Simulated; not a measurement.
## Rb₃MgH₅, one structure, two calculations

Cell: a Materials Project structure (computed, not necessarily an observed phase), atoms as given.

Space group I4/mcm (No. 140); a = 8.0247, c = 12.3238 Å.

| site | Wyckoff | site symmetry | x | y | z |
| --- | --- | --- | --- | --- | --- |
| Rb1 | 8h | m.2m | 0.6856 | 0.1856 | 0.0000 |
| Rb5 | 4a | 422 | 0.0000 | 0.0000 | 0.2500 |
| Mg | 4b | -42m | 0.5000 | 0.0000 | 0.2500 |
| H9 | 16l | ..m | 0.6291 | 0.1291 | 0.3419 |
| H17 | 4c | 4/m.. | 0.0000 | 0.0000 | 0.5000 |

One atom of each set is listed; the run and its k-mesh use a cell of 18 atoms with edges of 8.38, 8.38, 8.38 Å.

First run. The numbers come from a DFT calculation (PBE, plane waves and PAW, scalar-relativistic, 420 eV cutoff, Γ-centred 5×5×5 k-points, Fermi–Dirac smearing 0.02 eV).

```tsv
site	V_zz (10²¹ V/m²)	η
Rb1	-3.71	0.44
Rb5	-2.74	0.00
Mg	-0.64	0.00
H9	0.47	0.03
H17	-0.028	0.00
```

Second run. The same atoms and settings, except that the functional is r2SCAN and the cutoff is 500 eV.

Question: Given the first result, estimate the second.

Answer: 

```tsv
site	V_zz	η	change of V_zz
Rb1	-3.80	0.46	-0.09
Rb5	-2.85	0.00	-0.11
Mg	-0.62	0.00	+0.02
H9	0.47	0.03	0.00
H17	-0.031	0.00	0.00
```

The largest change of V_zz is on Rb5, from -2.74 to -2.85. In per cent, |V_zz| changes by +2 to +4 on Rb, -2 on Mg (all sites that start above 0.5).

Without spin–orbit coupling (the program notes it for Rb) the gradients can shift by some per cent, and by up to a factor of two, as the program warns.

Cost: of two timed runs behind this (inputs of 18 atoms), the shorter took 26 s of wall time and the longer 61 s, on one thread of Arm Neoverse V2. Launch command: `dft run input.yaml --threads 1 --pin off --max-ram 2560MiB --backend cpu --events-out ev --progress --plain --runs-dir out`. The hosts were shared, and the program was a development build.
